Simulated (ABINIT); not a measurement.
The system is SiC (Moissanite 3C).

```
Si C
1.0
     0.00000    2.17900    2.17900
     2.17900    0.00000    2.17900
     2.17900    2.17900    0.00000
Si C
1 1
Direct
  0.00000 0.00000 0.00000
  0.75000 0.75000 0.75000
```

Base run:

* Program: ABINIT 10.8.3 (patched build)
* Functional: r2SCAN
* Potentials or basis: JTH PAW PBE v2.0
* Cutoff: 653 eV
* k mesh: 13 × 13 × 13
* Occupations: fermi-dirac, width 0.05 eV
* Spin: no spin polarisation

Its results: band gap on the k mesh 1.76 eV, indirect (least direct gap 5.07 eV).

Task: The run is repeated on the same cell with these changes: k mesh from 13 × 13 × 13 to 4 × 4 × 4. What comes out?

Result: Band gap on the k mesh 1.65 eV, indirect (least direct gap 5.00 eV).

Caveats: some runs use coarse meshes; an odd mesh through Γ misses points on the zone boundary, where band edges often lie (some runs).

Not every run made on this cell is shown here.

Cost: of two timed runs behind this (r2SCAN single point; inputs of 2 atoms), the shorter took 14 s of wall time and the longer 74 s, on one thread of Arm Neoverse V1. Launch command: `abinit run.abi > log 2>&1`. The hosts were shared with other jobs.
